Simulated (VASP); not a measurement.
# MnSn2 (I4/mcm) in VASP: notebook

One crystal, MnSn2, is run at these levels: PBE; tasks: band structure.

Everything below comes from runs of VASP 6.6.1. Logs are shortened: lines on timing, memory, paths and dates and some standing lists are left out, and cuts for length are marked.

### 1 The structure

Symmetry: I4/mcm, No. 140, tetragonal system. Conventional cell: a = 6.659 Å, b = 6.659 Å, c = 5.447 Å, α = 90.00°, β = 90.00°, γ = 90.00°. Sn (site symmetry m2m) is surrounded by 4 Mn at 2.84 Å and 3 Sn at 3.06 to 3.19 Å. Mn (site symmetry 422) has 2 Mn at 2.72 Å and 8 Sn at 2.84 Å as nearest neighbours.

### 2 Band structure, PBE, collinear spin, ferromagnetic start

INCAR reads:

```
SYSTEM = MnSn2
PREC     = Accurate       ! precision mode
ENCUT    = 520            ! plane-wave cutoff, eV
EDIFF    = 1E-6           ! SCF threshold, eV
ISMEAR   = -1             ! smearing method
SIGMA    = 0.05           ! smearing width, eV
LREAL    = .FALSE.        ! projectors in reciprocal space
LASPH    = .TRUE.         ! aspherical terms in the spheres
NELM     = 100            ! most SCF steps
ALGO     = Fast           ! electronic algorithm
ISIF     = 2              ! what is computed and relaxed
LWAVE    = .FALSE.        ! write WAVECAR
LCHARG   = .FALSE.        ! write CHGCAR
ISPIN    = 2              ! spin polarisation
MAGMOM   = 0 0 0 0 4 4    ! initial moments
LORBIT   = 11             ! projections on sites
LMAXMIX  = 4              ! l up to which the mixer works
GGA      = PE             ! functional
NBANDS   = 54             ! bands
```

KPOINTS reads:

```
Automatic mesh
0
G
  5 5 5
  0 0 0
```

POSCAR reads:

```
MnSn2
1.0
   -3.3295000000      3.3295000000      2.7235000000
    3.3295000000     -3.3295000000      2.7235000000
    3.3295000000      3.3295000000     -2.7235000000
Sn Mn
4 2
Direct
    0.8377000000      0.6623000000      0.5000000000
    0.3377000000      0.8377000000      0.1754000000
    0.1623000000      0.3377000000      0.5000000000
    0.6623000000      0.1623000000      0.8246000000
    0.7500000000      0.7500000000      0.0000000000
    0.2500000000      0.2500000000      0.0000000000
```

KPOINTS_OPT reads:

```
path GXMGZPNZ1M,XP
15
line-mode
reciprocal
 0.0000000000  0.0000000000  0.0000000000  G
 0.0000000000  0.0000000000  0.5000000000  X

 0.0000000000  0.0000000000  0.5000000000  X
-0.5000000000  0.5000000000  0.5000000000  M

-0.5000000000  0.5000000000  0.5000000000  M
 0.0000000000  0.0000000000  0.0000000000  G

 0.0000000000  0.0000000000  0.0000000000  G
 0.4172771919  0.4172771919 -0.4172771919  Z

 0.4172771919  0.4172771919 -0.4172771919  Z
 0.2500000000  0.2500000000  0.2500000000  P

 0.2500000000  0.2500000000  0.2500000000  P
 0.0000000000  0.5000000000  0.0000000000  N

 0.0000000000  0.5000000000  0.0000000000  N
-0.4172771919  0.5827228081  0.4172771919  Z1

-0.4172771919  0.5827228081  0.4172771919  Z1
-0.5000000000  0.5000000000  0.5000000000  M

 0.0000000000  0.0000000000  0.5000000000  X
 0.2500000000  0.2500000000  0.2500000000  P
```

Potentials or basis: VASP PAW PBE potentials, release 64 (Sn_d, Mn_pv).

Command:

```console
$ cat potpaw_PBE.64/Sn_d/POTCAR potpaw_PBE.64/Mn_pv/POTCAR > POTCAR
$ mpirun -np 1 vasp_std > vasp.out
```

OUTCAR:

```text
SYSTEM = MnSn2
   PREC = Accurate
   ENCUT = 520
   EDIFF = 1E-6
   ISMEAR = -1
   LREAL = .FALSE.
   LASPH = .TRUE.
   NELM = 100
   ISIF = 2
   ISPIN = 2
   LORBIT = 11
   GGA = PE

 ion  position               nearest neighbor table
   1  0.838  0.662  0.500-   6 2.84   6 2.84   5 2.84   5 2.84   3 3.06   3 3.19   3 3.19   2 3.48
                             4 3.48   4 3.48   2 3.48   2 3.53   4 3.53   2 3.53   4 3.53
   2  0.338  0.838  0.175-   6 2.84   5 2.84   5 2.84   6 2.84   4 3.06   4 3.19   4 3.19   3 3.48
                             1 3.48   1 3.48   3 3.48   1 3.53   3 3.53   1 3.53   3 3.53
   3  0.162  0.338  0.500-   5 2.84   5 2.84   6 2.84   6 2.84   1 3.06   1 3.19   1 3.19   2 3.48
                             4 3.48   4 3.48   2 3.48   2 3.53   4 3.53   4 3.53   2 3.53
   4  0.662  0.162  0.825-   6 2.84   5 2.84   5 2.84   6 2.84   2 3.06   2 3.19   2 3.19   3 3.48
                             1 3.48   1 3.48   3 3.48   1 3.53   3 3.53   1 3.53   3 3.53
   5  0.750  0.750  0.000-   6 2.72   6 2.72   3 2.84   3 2.84   1 2.84   4 2.84   1 2.84   2 2.84
                             4 2.84   2 2.84
   6  0.250  0.250  0.000-   5 2.72   5 2.72   1 2.84   1 2.84   3 2.84   3 2.84   4 2.84   2 2.84
                             4 2.84   2 2.84

  LATTYP: Found a body centered tetragonal cell.
 ALAT       =     6.6590000000
 C/A-ratio  =     0.8179906893

  Lattice vectors:

 A1 = (  -3.3295000000,   3.3295000000,   2.7235000000)
 A2 = (   3.3295000000,  -3.3295000000,   2.7235000000)
 A3 = (   3.3295000000,   3.3295000000,  -2.7235000000)

Analysis of symmetry for initial positions (statically):
=====================================================================
 Subroutine PRICEL returns:
 Original cell was already a primitive cell.

 Routine SETGRP: Setting up the symmetry group for a
 body centered tetragonal supercell.

 Subroutine GETGRP returns: Found 16 space group operations
 (whereof  8 operations were pure point group operations)
 out of a pool of 16 trial point group operations.

The static configuration has the point symmetry C_4h.
 The point group associated with its full space group is D_4h.

Analysis of symmetry for dynamics (positions and initial velocities):
=====================================================================
 Subroutine PRICEL returns:
 Original cell was already a primitive cell.

 Routine SETGRP: Setting up the symmetry group for a
 body centered tetragonal supercell.

 Subroutine GETGRP returns: Found 16 space group operations
 (whereof  8 operations were pure point group operations)
 out of a pool of 16 trial point group operations.

The dynamic configuration has the point symmetry C_4h.
 The point group associated with its full space group is D_4h.

Analysis of structural, dynamic, and magnetic symmetry:
=====================================================================
 Subroutine PRICEL returns:
 Original cell was already a primitive cell.

 Routine SETGRP: Setting up the symmetry group for a
 body centered tetragonal supercell.

 Subroutine GETGRP returns: Found 16 space group operations
 (whereof  8 operations were pure point group operations)
 out of a pool of 16 trial point group operations.

The overall configuration has the point symmetry C_4h.
 The point group associated with its full space group is D_4h.

 Subroutine INISYM returns: Found 16 space group operations
 (whereof  8 operations are pure point group operations),
 and found     1 'primitive' translations

----------------------------------------------------------------------------------------

                                     Primitive cell

  volume of cell :     120.7662

  direct lattice vectors                    reciprocal lattice vectors
    -3.329500000  3.329500000  2.723500000     0.000000000  0.150172699  0.183587296
     3.329500000 -3.329500000  2.723500000     0.150172699  0.000000000  0.183587296
     3.329500000  3.329500000 -2.723500000     0.150172699  0.150172699  0.000000000

  length of vectors
     5.439539755  5.439539755  5.439539755     0.237183757  0.237183757  0.212376267

  position of ions in fractional coordinates (direct lattice)
     0.837700000  0.662300000  0.500000000
     0.337700000  0.837700000  0.175400000
     0.162300000  0.337700000  0.500000000
     0.662300000  0.162300000  0.824600000
     0.750000000  0.750000000  0.000000000
     0.250000000  0.250000000  0.000000000

  ion indices of the primitive-cell ions
   primitive index   ion index
[... 40 lines left out ...]
 -0.400000  0.200000  0.000000     16.000000
[... 10 lines left out ...]
 -0.400000  0.400000  0.400000      4.000000
 -0.400000 -0.400000  0.400000      2.000000
   k-points           NKPTS =     18   k-points in BZ     NKDIM =     18   number of bands    NBANDS=     54
   number of dos      NEDOS =    301   number of ions     NIONS =      6
   total plane-waves  NPLWV =  64000
   dimension x,y,z NGX =    40 NGY =   40 NGZ =   40
   dimension x,y,z NGXF=    80 NGYF=   80 NGZF=   80
   ions per type =               4   2
   NGX,Y,Z   is equivalent  to a cutoff of  12.23, 12.23, 12.23 a.u.
   NGXF,Y,Z  is equivalent  to a cutoff of  24.45, 24.45, 24.45 a.u.
 SYSTEM =  MnSn2
   PREC   = accura    normal or accurate (medium, high low for compatibility)
   ISTART =      0    job   : 0-new  1-cont  2-samecut
   ICHARG =      2    charge: 1-file 2-atom 10-const
   ISPIN  =      2    spin polarized calculation?
   LNONCOLLINEAR =      F non collinear calculations
   LSORBIT =      F    spin-orbit coupling
   LASPH  =      T    aspherical Exc in radial PAW
   ENCUT  =  520.0 eV  38.22 Ry    6.18 a.u.  10.11 10.11 10.11*2*pi/ulx,y,z
   NELM   =    100;   NELMIN=  2; NELMDL= -5     # of ELM steps
   EDIFF  = 0.1E-05   stopping-criterion for ELM
   LREAL  =      F    real-space projection
[... 7 lines left out ...]
   TEBEG  =    0.0;   TEEND  =   0.0 temperature during run
   PSTRESS=    0.0 pullay stress
   NELECT =      82.0000    total number of electrons
   NUPDOWN=      -1.0000    fix difference up-down
   EMIN   =  10.00;   EMAX   =-10.00  energy-range for DOS
   EFERMI =   0.00;   METHOD = LEGACY
   ISMEAR =    -1;   SIGMA  =   0.05  broadening in eV -4-tet -1-fermi 0-gaus
   EFERMI_NEDOS =   21; number of points for ismear=-14 and -15
   IALGO  =     68    algorithm
   IMIX   =      4    mixing-type and parameters
     AMIX     =   0.40;   BMIX     =  1.00
     AMIX_MAG =   1.60;   BMIX_MAG =  1.00
  volume/ion in A,a.u.               =      20.13       135.83
  Fermi-wavevector in a.u.,A,eV,Ry     =   1.438901  2.719129 28.170001  2.070437
  Thomas-Fermi vector in A             =   2.557816
   LORBIT       =     11    0 simple, 1 ext, 2 COOP (PROOUT), +10 PAW based schemes
   GGA     = PE    functional components
   LHFCALC =     F    Hartree Fock is set to
   AEXX    =    0.0000 exact exchange contribution
   IVDW    =     0    specifies the selected vdW correction
   LEPSILON=     F    determine dielectric tensor
   LRPA    =     F    only Hartree local field effects (RPA)
 spin polarized calculation
 RMM-DIIS sequential band-by-band and
  energy-cutoff  :      520.00
  volume of cell :      120.77
 maximum number of plane-waves:      3282
   NGX = 21   NGY = 21   NGZ = 21

 number of electron      82.0000035 magnetization       4.5770536

 Free energy of the ion-electron system (eV)
  ---------------------------------------------------
  ext. energy  EPLUGINS =         0.00000000
  ---------------------------------------------------
  free energy    TOTEN  =       -33.29631299 eV

  energy without entropy =      -33.26134366  energy(sigma->0) =      -33.27882833

 E-fermi :   9.4384     XC(G=0): -11.4148

 val. band max:        9.4207039700   @ k =   0.0000   0.0000   0.0000
 cond. band min:       9.4493471983   @ k =   0.0000   0.0000   0.0000
 fundamental gap:      0.0286432283
 Fermi energy:         9.4384000495

 spin component 1

 k-point     1 :       0.0000    0.0000    0.0000
  band No.  band energies     occupation
      1     -39.6228      1.00000
      2     -39.6228      1.00000
      3     -39.6076      1.00000
      4     -39.6075      1.00000
      5     -39.4621      1.00000
      6     -39.3109      1.00000
[... 997 lines left out ...]
     52      15.2100      0.00000
     53      15.8684      0.00000
 Fermi energy:         9.4384000495

 spin component 2

 k-point     1 :       0.0000    0.0000    0.0000
  band No.  band energies     occupation
      1     -36.8896      1.00000
      2     -36.8896      1.00000
      3     -36.8721      1.00000
      4     -36.8721      1.00000
      5     -36.8635      1.00000
      6     -36.6917      1.00000
[... 997 lines left out ...]
     52      15.3818      0.00000
     53      16.2906      0.00000
 [bands above 53 left out]

------------------------ aborting loop because EDIFF is reached ----------------------------------------

  FORCE on cell =-STRESS in cart. coord.  units (eV):
  Direction    XX          YY          ZZ          XY          YZ          ZX
  --------------------------------------------------------------------------------------
  -------------------------------------------------------------------------------------
  Total       -0.4368302     -0.4368302     -0.8529044      0.0000000     -0.0000000      0.0000000
  in kB       -5.7953259     -5.7953259    -11.3152859      0.0000000     -0.0000000      0.0000000
  external PRESSURE =      -7.6353126 kB  Pullay stress =       0.0000000 kB

 VOLUME and BASIS-vectors are now :
 -----------------------------------------------------------------------------
  energy-cutoff  :      520.00
  volume of cell :      120.77
      direct lattice vectors                 reciprocal lattice vectors
    -3.329500000  3.329500000  2.723500000     0.000000000  0.150172699  0.183587296
     3.329500000 -3.329500000  2.723500000     0.150172699  0.000000000  0.183587296
     3.329500000  3.329500000 -2.723500000     0.150172699  0.150172699  0.000000000

 POSITION                                       TOTAL-FORCE (eV/Angst)
 -----------------------------------------------------------------------------------
      1.08076      2.24874      2.72350         0.121221     -0.121221      0.000000
      2.24874     -1.08076      2.72350        -0.121221     -0.121221     -0.000000
      2.24874      1.08076      0.00000        -0.121221      0.121221      0.000000
      1.08076      4.41026      0.00000         0.121221      0.121221     -0.000000
      0.00000      0.00000      4.08525         0.000000      0.000000      0.000000
      0.00000      0.00000      1.36175        -0.000000      0.000000      0.000000
 -----------------------------------------------------------------------------------
    total drift:                               -0.000000     -0.000000     -0.000000

  FREE ENERGIE OF THE ION-ELECTRON SYSTEM (eV)
  ---------------------------------------------------
  free  energy   TOTEN  =       -33.2963129881 eV

  energy  without entropy=      -33.2613436640  energy(sigma->0) =      -33.27882833

 total charge

# of ion       s       p       d       tot
------------------------------------------
    1        1.189   1.085  10.006  12.280
    2        1.189   1.085  10.006  12.280
    3        1.189   1.085  10.006  12.280
    4        1.189   1.085  10.006  12.280
    5        0.272   6.221   5.137  11.631
    6        0.272   6.221   5.137  11.631
--------------------------------------------------
tot          5.302  16.781  50.299  72.382

 magnetization (x)

# of ion       s       p       d       tot
------------------------------------------
    1       -0.015  -0.100   0.001  -0.114
    2       -0.015  -0.100   0.001  -0.114
    3       -0.015  -0.100   0.001  -0.114
    4       -0.015  -0.100   0.001  -0.114
    5        0.017   0.008   2.524   2.549
    6        0.017   0.008   2.524   2.549
--------------------------------------------------
tot         -0.026  -0.385   5.054   4.642
```

It took 17 min on 1 thread of Intel Xeon Platinum 8488C (Sapphire Rapids), shared host; peak memory 0.5 GiB.

What came out:

| Property | Result |
| --- | --- |
| Free energy | -33.2963 eV |
| Pressure | -0.8 GPa |
| Largest force | 0.171 eV/Å |
| Band gap along the path | none (metal or under the smearing width) |
| Net moment | 4.58 μB per cell |
| Site moments | Sn -0.11; Mn +2.55 μB |
| Valence electrons inside the program's atomic spheres | Sn 12.28; Mn 11.63 |

Forces on the atoms (eV/Å):
```
Sn   0.121 -0.121  0.000
Sn  -0.121 -0.121  0.000
Sn  -0.121  0.121  0.000
Sn   0.121  0.121  0.000
Mn   0.000  0.000  0.000
Mn   0.000  0.000  0.000
```

Caveat: spin-orbit coupling is left out, which moves the levels of the heavy elements.

### 3 Band structure, PBE, collinear spin, ferromagnetic start

INCAR reads:

```
PREC = Accurate
ENCUT = 500
EDIFF = 1E-6
ISMEAR = -1
SIGMA = 0.05
LREAL = False
LASPH = True
NELM = 120
ALGO = Normal
ISIF = 2
LWAVE = False
LCHARG = False
ISPIN = 2
MAGMOM = 0 0 0 0 4 4
LORBIT = 11
LMAXMIX = 4
GGA = PE
```

KPOINTS reads:

```
Automatic mesh
0
Gamma
  6 6 6
```

POSCAR is that of step 2.

Edit KPOINTS_OPT of step 2 so:

```diff
@@ -1,3 +1,3 @@
 path GXMGZPNZ1M,XP
-15
+20
 line-mode
```

Potentials or basis: VASP PAW PBE potentials, release 64 (Sn, Mn).

Command:

```console
$ cat potpaw_PBE.64/Sn/POTCAR potpaw_PBE.64/Mn/POTCAR > POTCAR
$ mpirun -np 1 vasp_std > vasp.out
```

Run time: 8.6 min. Hardware: 1 thread of Intel Xeon Platinum 8488C (Sapphire Rapids), shared host; peak memory 0.41 GiB.

It converged, with:

```
Free energy                                           : -33.2177 eV
Pressure                                              : -1.1 GPa
Largest force                                         : 0.181 eV/Å
Band gap along the path                               : none (metal or under the smearing width)
Net moment                                            : 4.49 μB per cell
Site moments                                          : Sn -0.14; Mn +2.49 μB
Valence electrons inside the program's atomic spheres : Sn 3.16; Mn 5.68
```

Forces in eV/Å, atoms in the order of the input:
```
Sn   0.128 -0.128  0.000
Sn  -0.128 -0.128  0.000
Sn  -0.128  0.128  0.000
Sn   0.128  0.128  0.000
Mn   0.000  0.000  0.000
Mn   0.000  0.000  0.000
```

Stress tensor (GPa, compression positive):
```
-1.17  0.00  0.00
 0.00 -1.17  0.00
 0.00  0.00 -1.09
```

Levels at the corners of the path, in eV from the Fermi level:
Spin up:
| point | band 14 | band 15 | band 16 | band 17 | band 18 | band 19 | band 20 | band 21 |
| --- | --- | --- | --- | --- | --- | --- | --- | --- |
| Γ | -1.59 | -1.57 | -1.15 | -1.00 | -1.00 | -0.02 | 0.02 | 0.02 |
| X | -1.49 | -1.47 | -1.08 | -1.01 | 0.26 | 0.80 | 0.83 | 2.52 |
| X | -1.49 | -1.47 | -1.08 | -1.01 | 0.26 | 0.80 | 0.83 | 2.52 |
| M | -1.07 | -1.07 | 0.17 | 0.30 | 1.48 | 2.40 | 2.48 | 2.48 |
| M | -1.07 | -1.07 | 0.17 | 0.30 | 1.48 | 2.40 | 2.48 | 2.48 |
| Γ | -1.59 | -1.57 | -1.15 | -1.00 | -1.00 | -0.02 | 0.02 | 0.02 |
| Γ | -1.59 | -1.57 | -1.15 | -1.00 | -1.00 | -0.02 | 0.02 | 0.02 |
| Z | -1.14 | -1.14 | 0.09 | 0.25 | 0.92 | 1.11 | 1.11 | 3.08 |
| Z | -1.14 | -1.14 | 0.09 | 0.25 | 0.92 | 1.11 | 1.11 | 3.08 |
| P | -1.64 | -0.95 | -0.95 | 0.36 | 0.36 | 0.85 | 0.85 | 2.28 |
| P | -1.64 | -0.95 | -0.95 | 0.36 | 0.36 | 0.85 | 0.85 | 2.28 |
| N | -1.53 | -1.18 | -1.18 | -0.03 | -0.03 | 1.68 | 1.68 | 2.90 |
| N | -1.53 | -1.18 | -1.18 | -0.03 | -0.03 | 1.68 | 1.68 | 2.90 |
| Z1 | -1.14 | -1.14 | 0.09 | 0.25 | 0.92 | 1.11 | 1.11 | 3.08 |
| Z1 | -1.14 | -1.14 | 0.09 | 0.25 | 0.92 | 1.11 | 1.11 | 3.08 |
| M | -1.07 | -1.07 | 0.17 | 0.30 | 1.48 | 2.40 | 2.48 | 2.48 |
| X | -1.49 | -1.47 | -1.08 | -1.01 | 0.26 | 0.80 | 0.83 | 2.52 |
| P | -1.64 | -0.95 | -0.95 | 0.36 | 0.36 | 0.85 | 0.85 | 2.28 |
Spin down:
```
point  band 10  band 11  band 12  band 13  band 14  band 15
    Γ    -2.17    -1.85    -1.60    -0.84    -0.64     0.23
    X    -1.89    -1.54    -0.69    -0.04     0.09     0.46
    X    -1.89    -1.54    -0.69    -0.04     0.09     0.46
    M    -0.68    -0.33    -0.08     0.65     0.85     1.50
    M    -0.68    -0.33    -0.08     0.65     0.85     1.50
    Γ    -2.17    -1.85    -1.60    -0.84    -0.64     0.23
    Γ    -2.17    -1.85    -1.60    -0.84    -0.64     0.23
    Z    -0.58    -0.30     0.56     0.57     1.02     1.03
    Z    -0.58    -0.30     0.56     0.57     1.02     1.03
    P    -1.60    -0.99    -0.99     0.02     0.02     0.42
    P    -1.60    -0.99    -0.99     0.02     0.02     0.42
    N    -0.82    -0.46    -0.46     0.41     0.41     0.97
    N    -0.82    -0.46    -0.46     0.41     0.41     0.97
   Z1    -0.58    -0.30     0.56     0.57     1.02     1.03
   Z1    -0.58    -0.30     0.56     0.57     1.02     1.03
    M    -0.68    -0.33    -0.08     0.65     0.85     1.50
    X    -1.89    -1.54    -0.69    -0.04     0.09     0.46
    P    -1.60    -0.99    -0.99     0.02     0.02     0.42
```

Caveat: spin-orbit coupling is left out, which moves the levels of the heavy elements.
